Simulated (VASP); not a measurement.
**HgSe in VASP: relaxing the cell with several functionals, part 1 of 2**

Cell and atoms of HgSe in the zincblende structure are relaxed with PBE, PBEsol and LDA. The results are then set beside those of the unnamed code from the same starts.

Code: VASP 6.6.1. PAW datasets, plane waves, zero pressure. (Simulation; spin polarisation is off.)

**The experiment to reproduce.**

All values are compiled ones for bulk crystals, except where a film is named. HgSe is known to depart from stoichiometry and is normally n-type through native defects, so the electron concentration varies from sample to sample.

The cubic lattice constant at room temperature is given as 6.0853 ± 0.0005 Å [1] and as 6.084 Å [3]; 6.084 Å also appears in [2]. Thermal expansion and zero-point motion make the room-temperature cell larger than a static one, but only slightly, by roughly 0.01 Å at most, since HgSe expands little. The Hg–Se bond length is 2.63 Å [4], as the cell edge requires. The density is 8.25 g/cm³ [8], also in keeping with the cell, and the specific heat cp at room temperature is 0.18 J/(g K) [8], close to the classical limit.

At 295 K the reflectivity of bulk material peaks at 2.82 eV (E₁) and 3.13 eV (E₁+Δ₁) [10]. In the absorption of a thin film the same two transitions peak at 2.87 and 3.20 eV [10]. The splittings are 0.31 and 0.33 eV. They come from spin-orbit coupling, so a calculation without it has a single E₁ transition to set against each pair. These are peak positions in spectra, and reflectivity and absorption peaks need not coincide.

Core levels measured by XPS with Al Kα radiation, on a scale that puts the calibrant line at 283.8 eV, are Se 3d₅/₂ 53.26, 3d₃/₂ 54.00, 3p₃/₂ 159.59, 3p₁/₂ 165.40 and 3s 228.46 eV [11]. The spin-orbit splittings, 0.74 eV for 3d and 5.81 eV for 3p, do not depend on that choice of reference.

The electron effective mass is 0.019 m₀ at 95 K and 0.05 m₀ at room temperature [9]. The conduction band is strongly nonparabolic, so the mass depends on electron concentration, and neither value is a fine test of the curvature at the band edge.

HgSe is a semimetal with inverted bands, and its negative "gap" is the separation Γ₆ − Γ₈. The values are −0.24 eV at 0 K [6], −0.10 eV at room temperature, an old value [7], and −0.061 eV [5]. Warming makes this separation less negative, so the 0 K value is the better one to set beside a static calculation.

The high-temperature Grüneisen parameter derived from thermal expansion, 0.17 [12], is unusually low and comes from an older compilation, so it should be used with caution.

Sources

[1] a printed reference work, on crystal structures and unit cells of minerals
[2] a printed reference work, on semiconductor and metal property tables, Fermi-Dirac integrals
[3] a printed reference work, on general properties of tetrahedral semiconductors
[4] a printed reference work, on covalent radii and interatomic distances in crystals
[5] a printed reference work, on physical parameters of semiconductors and physical constants
[6] a printed reference work, on band gaps and effective masses of semiconductors
[7] a printed reference work, on superconductor critical fields and semiconductor general properties
[8] a printed reference work, on thermal and physical properties of solid materials
[9] a printed reference work, on surface electrical properties of mercury chalcogenide semiconductors
[10] a printed reference work, on optical absorption and reflectance of semiconductors
[11] a printed reference work, on core-level binding energies of selenium and silicon compounds
[12] a printed reference work, on thermal conductivity of diamond-like nonmetallic crystals

Compared below:

From “Electronic, vibrational and thermodynamic properties of beta-HgS (metacinnabar), HgSe and HgTe”, 2009, arxiv:0908.2634, for a bulk crystal of HgSe at 293 K: lattice constant a 6.085 Å.

How close the calculation comes is told below.

## (1) The cell

The symmetry is F-43m (No. 216, cubic); a = 5.705 Å in the conventional setting, 23.21 Å³ an atom. Near Hg stand 4 Se at 2.47 Å; near Se stand 4 Hg at 2.47 Å.

As a file:

```xyz
2
Lattice="0.0000 2.8527 2.8527 2.8527 0.0000 2.8527 2.8527 2.8527 0.0000" Properties=species:S:1:pos:R:3 pbc="T T T"
Hg    0.0000    0.0000    0.0000
Se    1.4263    1.4263    1.4263
```

## (2) Relaxing with PBE

Input file INCAR:

```
ENCUT = 600.000000
SIGMA = 0.020000
EDIFF = 1.00e-07
EDIFFG = -5.00e-03
GGA = PE
PREC = Accurate
IBRION = 2
ISIF = 3
ISMEAR = -1
NBANDS = 16
NELM = 120
NSW = 40
LASPH = .TRUE.
LCHARG = .FALSE.
LWAVE = .FALSE.
LREAL = .FALSE.
```

Input file KPOINTS:

```
KPOINTS created by Atomic Simulation Environment
0
Gamma
8 8 8
0 0 0
```

Input file POSCAR:

```
Hg Se
 1.0000000000000000
     0.0000000000000000    2.8526876800999998    2.8526876800999998
     2.8526876800999998    0.0000000000000000    2.8526876800999998
     2.8526876800999998    2.8526876800999998    0.0000000000000000
 Hg  Se
   1   1
Cartesian
  0.0000000000000000  0.0000000000000000  0.0000000000000000
  1.4263438400499999  1.4263438400499999  1.4263438400499999
```

Potentials: the recommended PBE PAW datasets, 18 valence electrons in the neutral cell.

Started as:

```sh
mpirun -np 1 vasp_std
```

The first run moved the cell so far that it was started again from its end, on a fresh basis. The second run's POSCAR:

```
Hg Se
 1.0000000000000000
    -0.0000000000000000    3.1347013438364559    3.1347013438364559
     3.1347013438364559   -0.0000000000000000    3.1347013438364559
     3.1347013438364559    3.1347013438364559   -0.0000000000000000
 Hg  Se
   1   1
Cartesian
  0.0000000000000000  0.0000000000000000  0.0000000000000000
  1.5673506719182280  1.5673506719182280  1.5673506719182280
```

The files below are the second run's.

Standard output, without the iteration lines:

```text
POSCAR found type information on POSCAR HgSe
 POSCAR found :  2 types and       2 ions
 LDA part: xc-table for (Slater+PW92), standard interpolation
 POSCAR, INCAR and KPOINTS ok, starting setup
 FFT: planning ... GRIDC
 FFT: planning ... GRID_SOFT
 FFT: planning ... GRID
 WAVECAR not read
 WARNING: random wavefunctions but no delay for mixing, default for NELMDL
 entering main loop
 curvature:   0.00 expect dE= 0.000E+00 dE for cont linesearch  0.000E+00
 search vector abs. value=  0.591E-05
 reached required accuracy - stopping structural energy minimisation
```

OSZICAR:

```text
N       E                     dE             d eps       ncg     rms          rms(c)
DAV:   1     0.116951515716E+03    0.11695E+03   -0.91502E+03   936   0.112E+03
DAV:   2     0.256194238851E+00   -0.11670E+03   -0.10780E+03  1104   0.245E+02
DAV:   3    -0.437081629487E+01   -0.46270E+01   -0.46119E+01  1128   0.502E+01
DAV:   4    -0.439350626280E+01   -0.22690E-01   -0.22689E-01  1128   0.353E+00
DAV:   5    -0.439363499711E+01   -0.12873E-03   -0.12873E-03  1200   0.241E-01    0.642E+00
DAV:   6    -0.409762673148E+01    0.29601E+00   -0.50043E-01  1344   0.962E+00    0.523E+00
DAV:   7    -0.408907444460E+01    0.85523E-02   -0.10618E-01  1016   0.228E+00    0.246E+00
DAV:   8    -0.408838948596E+01    0.68496E-03   -0.11833E-02  1080   0.128E+00    0.175E-01
DAV:   9    -0.408828248575E+01    0.10700E-03   -0.13898E-03  1152   0.506E-01    0.529E-02
DAV:  10    -0.408829129030E+01   -0.88046E-05   -0.15115E-04  1128   0.149E-01    0.327E-02
DAV:  11    -0.408830856427E+01   -0.17274E-04   -0.58142E-05  1144   0.736E-02    0.236E-02
DAV:  12    -0.408830689078E+01    0.16735E-05   -0.83725E-06  1112   0.371E-02    0.711E-03
DAV:  13    -0.408830692424E+01   -0.33462E-07   -0.52881E-07  1080   0.459E-03
   1 F= -.40883069E+01 E0= -.40882289E+01  d E =-.408831E+01
```

OUTCAR, selected sections:

```text
k-points           NKPTS =     29   k-points in BZ     NKDIM =     29   number of bands    NBANDS=     16

   NELECT =      18.0000    total number of electrons

   dimension x,y,z NGX =    36 NGY =   36 NGZ =   36
   dimension x,y,z NGXF=    72 NGYF=   72 NGZF=   72

  energy-cutoff  :      600.00
  volume of cell :       61.61
      direct lattice vectors                 reciprocal lattice vectors
     0.000000000  3.134701344  3.134701344    -0.159504828  0.159504828  0.159504828
     3.134701344  0.000000000  3.134701344     0.159504828 -0.159504828  0.159504828
     3.134701344  3.134701344  0.000000000     0.159504828  0.159504828 -0.159504828

 k-points in reciprocal lattice and weights: KPOINTS created by Atomic Simulation Env
   0.00000000  0.00000000  0.00000000       0.002
   0.12500000  0.00000000  0.00000000       0.016
   0.25000000  0.00000000  0.00000000       0.016
   0.37500000  0.00000000  0.00000000       0.016
   0.50000000  0.00000000  0.00000000       0.008
   0.12500000  0.12500000  0.00000000       0.012
   0.25000000  0.12500000  0.00000000       0.047
   0.37500000  0.12500000  0.00000000       0.047
[... 21 more k-points ...]

 E-fermi :   0.9290

 k-point     1 :       0.0000    0.0000    0.0000
  band No.  band energies     occupation
      1     -11.9463      2.00000
      2      -5.7499      2.00000
      3      -5.7499      2.00000
      4      -5.7499      2.00000
      5      -5.1529      2.00000
      6      -5.1529      2.00000
      7      -0.1346      2.00000
      8       0.9147      1.34089
      9       0.9147      1.34089
     10       0.9147      1.34089
     11       6.5075      0.00000
     12       6.5075      0.00000
     13       6.5075      0.00000
     14       9.2448      0.00000
     15      12.0581      0.00000
     16      12.0581      0.00000

 k-point     2 :       0.1250    0.0000    0.0000
  band No.  band energies     occupation
      1     -11.8928      2.00000
      2      -5.7248      2.00000
      3      -5.7248      2.00000
      4      -5.7181      2.00000
      5      -5.1544      2.00000
      6      -5.1544      2.00000
      7      -0.9173      2.00000
      8       0.7834      1.99862
      9       0.7834      1.99862
     10       1.4669      0.00000
     11       6.1557      0.00000
     12       6.6979      0.00000
     13       6.6979      0.00000
     14      10.1980      0.00000
     15      11.2946      0.00000
     16      11.2946      0.00000

 k-point     3 :       0.2500    0.0000    0.0000
  band No.  band energies     occupation
      1     -11.7601      2.00000
      2      -5.6693      2.00000
      3      -5.6693      2.00000
      4      -5.5793      2.00000
      5      -5.1499      2.00000
      6      -5.1499      2.00000
      7      -2.1447      2.00000
      8       0.4880      2.00000
      9       0.4880      2.00000
     10       1.9318      0.00000
     11       6.2664      0.00000
     12       7.0427      0.00000
     13       7.0427      0.00000
     14      10.4614      0.00000
     15      11.0103      0.00000
     16      11.0103      0.00000

 k-point     4 :       0.3750    0.0000    0.0000
  band No.  band energies     occupation
      1     -11.6226      2.00000
      2      -5.6238      2.00000
      3      -5.6238      2.00000
      4      -5.2506      2.00000
      5      -5.1298      2.00000
      6      -5.1298      2.00000
      7      -3.3201      2.00000
      8       0.2138      2.00000
      9       0.2138      2.00000
     10       2.0205      0.00000
     11       7.1321      0.00000
     12       7.1919      0.00000
     13       7.1919      0.00000
     14      10.1193      0.00000
     15      11.6680      0.00000
     16      11.6680      0.00000

[... the tables of k-points 5 to 29 left out ...]

  Total        0.0090352      0.0090352      0.0090352      0.0000000     -0.0000000     -0.0000000
  in kB        0.2349805      0.2349805      0.2349805      0.0000000     -0.0000000     -0.0000000
  external PRESSURE =       0.2349805 kB  Pullay stress =       0.0000000 kB

 POSITION                                       TOTAL-FORCE (eV/Angst)
 -----------------------------------------------------------------------------------
      0.00000      0.00000      0.00000         0.000000      0.000000      0.000000
      1.56735      1.56735      1.56735        -0.000000     -0.000000     -0.000000
 -----------------------------------------------------------------------------------
    total drift:                               -0.000000     -0.000000     -0.000000

  FREE ENERGIE OF THE ION-ELECTRON SYSTEM (eV)
  ---------------------------------------------------
  free  energy   TOTEN  =        -4.0883069242 eV

  energy  without entropy=       -4.0881509551  energy(sigma->0) =       -4.08822894
```

CONTCAR

```
Hg Se
   1.00000000000000
     0.0000000000000000    3.1347013438364559    3.1347013438364559
     3.1347013438364559    0.0000000000000000    3.1347013438364559
     3.1347013438364559    3.1347013438364559    0.0000000000000000
  Hg              Se
     1     1
Direct
     0.0000000000000000    0.0000000000000000    0.0000000000000000
     0.2500000000000000    0.2500000000000000    0.2500000000000000

  0.00000000E+00  0.00000000E+00  0.00000000E+00
  0.00000000E+00  0.00000000E+00  0.00000000E+00
```

Hardware: 1 MPI rank of Intel Xeon 6975P-C, shared host.

```
                       before   after    change
                a (Å)   5.705   6.269   +9.89 %
     volume (Å³/atom)  23.215  30.803  +32.69 %
shortest distance (Å)   2.471   2.715   +9.89 %
          space group   F-43m   F-43m      same
```

## (3) PBEsol: cell and atoms

This run has another start. The cell comes from an earlier relaxation with PBE in another program.

Edit INCAR of step 2 so:

```diff
@@ -4,3 +4,3 @@
 EDIFFG = -5.00e-03
-GGA = PE
+GGA = PS
 PREC = Accurate
```

Input file KPOINTS:

```
KPOINTS created by Atomic Simulation Environment
0
Gamma
6 6 6
0 0 0
```

Input file POSCAR:

```
Hg Se
 1.0000000000000000
    -0.0000000000000000    3.1297067988566041    3.1297067988566041
     3.1297067988566045    0.0000000000000000    3.1297067988566041
     3.1297067988566045    3.1297067988566041    0.0000000000000000
 Hg  Se
   1   1
Cartesian
  0.0000000000000000 -0.0000000000000000  0.0000000000000000
  1.5648533994283023  1.5648533994283020  1.5648533994283020
```

Started as:

```sh
mpirun -np 1 vasp_std
```

The first run moved the cell so far that it was started again from its end, on a fresh basis. The second run's POSCAR:

```
Hg Se
 1.0000000000000000
     0.0000000000000000    3.0739752055162968    3.0739752055162968
     3.0739752055162972    0.0000000000000000    3.0739752055162968
     3.0739752055162972    3.0739752055162968    0.0000000000000000
 Hg  Se
   1   1
Cartesian
  0.0000000000000000  0.0000000000000000  0.0000000000000000
  1.5369876027581486  1.5369876027581484  1.5369876027581484
```

The files below are the second run's.

Printed to the terminal (iteration lines stand in OSZICAR):

```text
POSCAR found type information on POSCAR HgSe
 POSCAR found :  2 types and       2 ions
 -----------------------------------------------------------------------------
|                                                                             |
|                                                                             |
|     You enforced a specific xc type in the INCAR file but a different       |
|     I HOPE YOU KNOW WHAT YOU ARE DOING!                                     |
|                                                                             |
 -----------------------------------------------------------------------------

 LDA part: xc-table for (Slater+PW92), standard interpolation
 POSCAR, INCAR and KPOINTS ok, starting setup
 FFT: planning ... GRIDC
 FFT: planning ... GRID_SOFT
 FFT: planning ... GRID
 WAVECAR not read
 WARNING: random wavefunctions but no delay for mixing, default for NELMDL
 entering main loop
 curvature:   0.00 expect dE= 0.000E+00 dE for cont linesearch  0.000E+00
 search vector abs. value=  0.358E-05
 reached required accuracy - stopping structural energy minimisation
```

OSZICAR:

```text
N       E                     dE             d eps       ncg     rms          rms(c)
DAV:   1     0.118390294039E+03    0.11839E+03   -0.92378E+03   512   0.112E+03
DAV:   2    -0.691645482463E+00   -0.11908E+03   -0.11054E+03   608   0.250E+02
DAV:   3    -0.509718302030E+01   -0.44055E+01   -0.43927E+01   608   0.494E+01
DAV:   4    -0.511565364038E+01   -0.18471E-01   -0.18469E-01   616   0.334E+00
DAV:   5    -0.511574735231E+01   -0.93712E-04   -0.93711E-04   664   0.213E-01    0.728E+00
DAV:   6    -0.481798941467E+01    0.29776E+00   -0.50387E-01   736   0.102E+01    0.580E+00
DAV:   7    -0.480509875150E+01    0.12891E-01   -0.10932E-01   600   0.239E+00    0.266E+00
DAV:   8    -0.480276758807E+01    0.23312E-02   -0.13824E-02   552   0.142E+00    0.180E-01
DAV:   9    -0.480252236589E+01    0.24522E-03   -0.13680E-03   624   0.527E-01    0.557E-02
DAV:  10    -0.480251966475E+01    0.27011E-05   -0.12107E-04   600   0.122E-01    0.301E-02
DAV:  11    -0.480252813784E+01   -0.84731E-05   -0.47061E-05   616   0.800E-02    0.291E-02
DAV:  12    -0.480252564061E+01    0.24972E-05   -0.93990E-06   600   0.416E-02    0.766E-03
DAV:  13    -0.480252564717E+01   -0.65618E-08   -0.61030E-07   592   0.493E-03
   1 F= -.48025256E+01 E0= -.48023488E+01  d E =-.480253E+01
```

Parts of OUTCAR:

```text
k-points           NKPTS =     16   k-points in BZ     NKDIM =     16   number of bands    NBANDS=     16

   NELECT =      18.0000    total number of electrons

   dimension x,y,z NGX =    36 NGY =   36 NGZ =   36
   dimension x,y,z NGXF=    72 NGYF=   72 NGZF=   72

  energy-cutoff  :      600.00
  volume of cell :       58.09
      direct lattice vectors                 reciprocal lattice vectors
     0.000000000  3.073975206  3.073975206    -0.162655834  0.162655834  0.162655834
     3.073975206  0.000000000  3.073975206     0.162655834 -0.162655834  0.162655834
     3.073975206  3.073975206  0.000000000     0.162655834  0.162655834 -0.162655834

 k-points in reciprocal lattice and weights: KPOINTS created by Atomic Simulation Env
   0.00000000  0.00000000  0.00000000       0.005
   0.16666667  0.00000000  0.00000000       0.037
   0.33333333 -0.00000000 -0.00000000       0.037
   0.50000000 -0.00000000 -0.00000000       0.019
   0.16666667  0.16666667  0.00000000       0.028
   0.33333333  0.16666667 -0.00000000       0.111
   0.50000000  0.16666667 -0.00000000       0.111
  -0.33333333  0.16666667  0.00000000       0.111
[... 8 more k-points ...]

 E-fermi :   1.3234

 k-point     1 :       0.0000    0.0000    0.0000
  band No.  band energies     occupation
      1     -11.9571      2.00000
      2      -5.6770      2.00000
      3      -5.6770      2.00000
      4      -5.6770      2.00000
      5      -4.9801      2.00000
      6      -4.9801      2.00000
      7       0.2351      2.00000
      8       1.3095      1.33335
      9       1.3095      1.33335
     10       1.3095      1.33335
     11       6.7642      0.00000
     12       6.7642      0.00000
     13       6.7642      0.00000
     14       9.5585      0.00000
     15      12.5220      0.00000
     16      12.5220      0.00000

 k-point     2 :       0.1667    0.0000    0.0000
  band No.  band energies     occupation
      1     -11.8496      2.00000
      2      -5.6287      2.00000
      3      -5.6287      2.00000
      4      -5.6211      2.00000
      5      -4.9824      2.00000
      6      -4.9824      2.00000
      7      -1.0179      2.00000
      8       1.0562      2.00000
      9       1.0562      2.00000
     10       2.0592      0.00000
     11       6.3410      0.00000
     12       7.1044      0.00000
     13       7.1044      0.00000
     14      10.8488      0.00000
     15      11.4502      0.00000
     16      11.4502      0.00000

 k-point     3 :       0.3333   -0.0000   -0.0000
  band No.  band energies     occupation
      1     -11.6249      2.00000
      2      -5.5463      2.00000
      3      -5.5463      2.00000
      4      -5.3023      2.00000
      5      -4.9627      2.00000
      6      -4.9627      2.00000
      7      -2.8069      2.00000
      8       0.5992      2.00000
      9       0.5992      2.00000
     10       2.3554      0.00000
     11       7.1738      0.00000
     12       7.4753      0.00000
     13       7.4753      0.00000
     14      10.4103      0.00000
     15      11.7322      0.00000
     16      11.7322      0.00000

 k-point     4 :       0.5000   -0.0000   -0.0000
  band No.  band energies     occupation
      1     -11.5076      2.00000
      2      -5.5157      2.00000
      3      -5.5157      2.00000
      4      -4.9363      2.00000
      5      -4.9363      2.00000
      6      -4.6829      2.00000
      7      -4.0432      2.00000
      8       0.3857      2.00000
      9       0.3857      2.00000
     10       2.3340      0.00000
     11       7.4999      0.00000
     12       7.4999      0.00000
     13       8.1267      0.00000
     14      10.3620      0.00000
     15      12.9988      0.00000
     16      12.9988      0.00000

[... the tables of k-points 5 to 16 left out ...]

  Total       -0.0070357     -0.0070357     -0.0070357      0.0000000      0.0000000     -0.0000000
  in kB       -0.1940389     -0.1940389     -0.1940389      0.0000000      0.0000000     -0.0000000
  external PRESSURE =      -0.1940389 kB  Pullay stress =       0.0000000 kB

 POSITION                                       TOTAL-FORCE (eV/Angst)
 -----------------------------------------------------------------------------------
      0.00000      0.00000      0.00000        -0.000000      0.000000     -0.000000
      1.53699      1.53699      1.53699         0.000000     -0.000000      0.000000
 -----------------------------------------------------------------------------------
    total drift:                                0.000000      0.000000      0.000000

  FREE ENERGIE OF THE ION-ELECTRON SYSTEM (eV)
  ---------------------------------------------------
  free  energy   TOTEN  =        -4.8025256472 eV

  energy  without entropy=       -4.8021719641  energy(sigma->0) =       -4.80234881
```

CONTCAR

```
Hg Se
   1.00000000000000
     0.0000000000000000    3.0739752055162968    3.0739752055162968
     3.0739752055162972    0.0000000000000000    3.0739752055162968
     3.0739752055162972    3.0739752055162968    0.0000000000000000
  Hg              Se
     1     1
Direct
     0.0000000000000000    0.0000000000000000    0.0000000000000000
     0.2500000000000000    0.2500000000000000    0.2500000000000000

  0.00000000E+00  0.00000000E+00  0.00000000E+00
  0.00000000E+00  0.00000000E+00  0.00000000E+00
```

Hardware: 1 MPI rank of Intel Xeon 6975P-C, shared host.

```
                       before   after   change
                a (Å)   6.259   6.148  -1.78 %
     volume (Å³/atom)  30.656  29.047  -5.25 %
shortest distance (Å)   2.710   2.662  -1.78 %
          space group   F-43m   F-43m     same
```

(Continued in part 2 of 2.)

Wall times with 2 atoms in the input: LDA relaxation, 7 s; PBEsol relaxation, 8 s; PBE relaxation, 13 s. They ran on one MPI rank of Intel Xeon 6975P-C. Each time covers all that its run computed. The machines were shared with other jobs, which can slow a run.
